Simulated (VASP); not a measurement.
# ZrS₂: convergence, energy to pull the layers apart

ZrS₂, P-3m1 (no. 164), 3 atoms in the cell. PBE with D3; PAW potentials Zr_sv, S (PBE set). VASP 6.6.1.

Wanted: separation energy at the given spacing within 0.2 meV/Å²; stress along the normal within 0.05 GPa.

The series start from Width added to each gap for the separated layers (Å): 8; ENCUT (eV): 520; k spacing (1/Å): 0.4; PREC: Accurate; LASPH: yes; EDIFF (eV): 1e-7; VDW_RADIUS (Å): 50; VDW_CNRADIUS (Å): 21; ALGO: Normal. Each series keeps the choices made before it, and each single choice may use up half of a tolerance. Times cover all steps of a run.

## Width added to each gap for the separated layers (Å)

| Width added to each gap for the separated layers (Å) | Separation energy at the given spacing (meV/Å²) | Stress along the normal (GPa) | Time (s) |
|---|---|---|---|
| 3 | 16.69 | -0.474 | 28 |
| 5 | 18.73 | -0.474 | 35 |
| 8 | 19.55 | -0.474 | 43 |
| 12 | 19.83 | -0.474 | 50 |
| 16 (reference) | 19.91 | -0.474 | 58 |

Chosen: 12, the loosest value from which every tighter one stays within half of the tolerance.

## ENCUT (eV)

| ENCUT (eV) | Separation energy at the given spacing (meV/Å²) | Stress along the normal (GPa) | Time (s) |
|---|---|---|---|
| 300 | 19.87 | -0.795 | 28 |
| 350 | 19.83 | -0.636 | 28 |
| 400 | 19.83 | -0.498 | 33 |
| 450 | 19.83 | -0.463 | 46 |
| 520 | 19.83 | -0.474 | 50 |
| 600 | 19.83 | -0.448 | 66 |
| 700 | 19.83 | -0.430 | 86 |
| 800 (reference) | 19.83 | -0.437 | 114 |

Chosen: 600.

## k spacing (1/Å)

| k spacing (1/Å) | Separation energy at the given spacing (meV/Å²) | Stress along the normal (GPa) | Time (s) |
|---|---|---|---|
| 0.8 | 19.49 | -0.934 | 55 |
| 0.55 | 19.63 | -0.460 | 50 |
| 0.4 | 19.83 | -0.448 | 66 |
| 0.3 | 19.82 | -0.363 | 109 |
| 0.22 (reference) | 19.82 | -0.342 | 152 |

Chosen: 0.3.

## PREC

| PREC | Separation energy at the given spacing (meV/Å²) | Stress along the normal (GPa) | Time (s) |
|---|---|---|---|
| Low | 19.84 | -0.366 | 41 |
| Normal | 19.82 | -0.364 | 53 |
| Accurate (reference) | 19.82 | -0.363 | 109 |

Chosen: Low.

## LASPH

| LASPH | Separation energy at the given spacing (meV/Å²) | Stress along the normal (GPa) | Time (s) |
|---|---|---|---|
| no | 19.84 | -0.388 | 38 |
| yes (reference) | 19.84 | -0.366 | 41 |

Chosen: no.

## EDIFF (eV)

| EDIFF (eV) | Separation energy at the given spacing (meV/Å²) | Stress along the normal (GPa) | Time (s) |
|---|---|---|---|
| 0.0001 | 19.85 | -0.310 | 31 |
| 1e-5 | 19.84 | -0.392 | 38 |
| 1e-6 | 19.84 | -0.389 | 40 |
| 1e-7 (reference) | 19.84 | -0.388 | 38 |

Chosen: 1e-5.

## VDW_RADIUS (Å)

| VDW_RADIUS (Å) | Separation energy at the given spacing (meV/Å²) | Stress along the normal (GPa) | Time (s) |
|---|---|---|---|
| 10 | crashed | crashed | 44 |
| 15 | crashed | crashed | 33 |
| 25 | 19.73 | -0.383 | 34 |
| 35 | 19.81 | -0.389 | 36 |
| 50 | 19.84 | -0.392 | 38 |
| 70 (reference) | 19.85 | -0.392 | 39 |

Chosen: 35.

## VDW_CNRADIUS (Å)

| VDW_CNRADIUS (Å) | Separation energy at the given spacing (meV/Å²) | Stress along the normal (GPa) | Time (s) |
|---|---|---|---|
| 5 | 19.81 | -0.389 | 33 |
| 10 | 19.81 | -0.389 | 35 |
| 15 | 19.81 | -0.389 | 28 |
| 21 | 19.81 | -0.389 | 36 |
| 30 (reference) | 19.81 | -0.389 | 26 |

Chosen: 5.

## ALGO

| ALGO | Separation energy at the given spacing (meV/Å²) | Stress along the normal (GPa) | Time (s) |
|---|---|---|---|
| Normal | 19.81 | -0.389 | 33 |
| Fast | 19.81 | -0.368 | 35 |
| All | 19.81 | -0.373 | 23 |

Chosen: All, the fastest of those that stay within half of the tolerance.

## All choices together

| Input | Separation energy at the given spacing (meV/Å²) | Stress along the normal (GPa) | Time (s) |
|---|---|---|---|
| program defaults, coarse mesh (naive) | 19.40 | -1.646 | 4.8 |
| chosen settings | 19.81 | -0.373 | 23 |
| reference settings throughout | 19.91 | -0.332 | 181 |

The tolerance is met.

## The input

INCAR:
```
PREC = Low
ENCUT = 600
EDIFF = 1E-5
ISMEAR = 0
SIGMA = 0.02
LREAL = F
LASPH = F
GGA_COMPAT = F
ALGO = All
NELM = 150
ISIF = 2
LWAVE = F
LCHARG = F
GGA = PE
IVDW = 11
KPAR = 4
VDW_RADIUS = 35.0
VDW_CNRADIUS = 5.0
```

KPOINTS.step1:
```
Automatic mesh
0
Gamma
  7 7 4
  0 0 0
```

KPOINTS.step2:
```
Automatic mesh
0
Gamma
  7 7 2
  0 0 0
```

POSCAR.step1:
```
ZrS2
1.0
    3.6913825498      0.0000000000      0.0000000000
   -1.8456912749      3.1968310632      0.0000000000
    0.0000000000      0.0000000000      6.0410770100
Zr S
1 2
Direct
    0.0000000000      0.0000000000      0.0000000000
    0.3333333330      0.6666666670      0.2379099700
    0.6666666670      0.3333333330      0.7620900300
```

POSCAR.step2:
```
ZrS2
1.0
    3.6913825498      0.0000000000      0.0000000000
   -1.8456912749      3.1968310632      0.0000000000
    0.0000000000      0.0000000000     18.0410770100
Zr S
1 2
Direct
    0.0000000000      0.0000000000      0.0000000000
    0.3333333330      0.6666666670      0.0796644480
    0.6666666670      0.3333333330      0.9203355520
```

Commands (each step's output is kept before the next begins):
```
cat potpaw_PBE.64/Zr_sv/POTCAR potpaw_PBE.64/S/POTCAR > POTCAR
cp KPOINTS.step1 KPOINTS
cp POSCAR.step1 POSCAR
mpirun -np 4 vasp_std > vasp.out
rm WAVECAR CHG
cp KPOINTS.step2 KPOINTS
cp POSCAR.step2 POSCAR
mpirun -np 4 vasp_std > vasp.out
```

The chosen input took VASP 6.6.1 23 s on 4 cores (AMD EPYC 7R43 (Zen 3)), a shared host.

## An input that fails: ENCUT 150

It runs to its end, but against the unchanged starting input it is off by 1.06 meV/Å² in the separation energy at the given spacing, 61.277 GPa in the stress along the normal.

Changes against the starting input:
```
(all steps)
- ENCUT = 520
+ ENCUT = 150
```
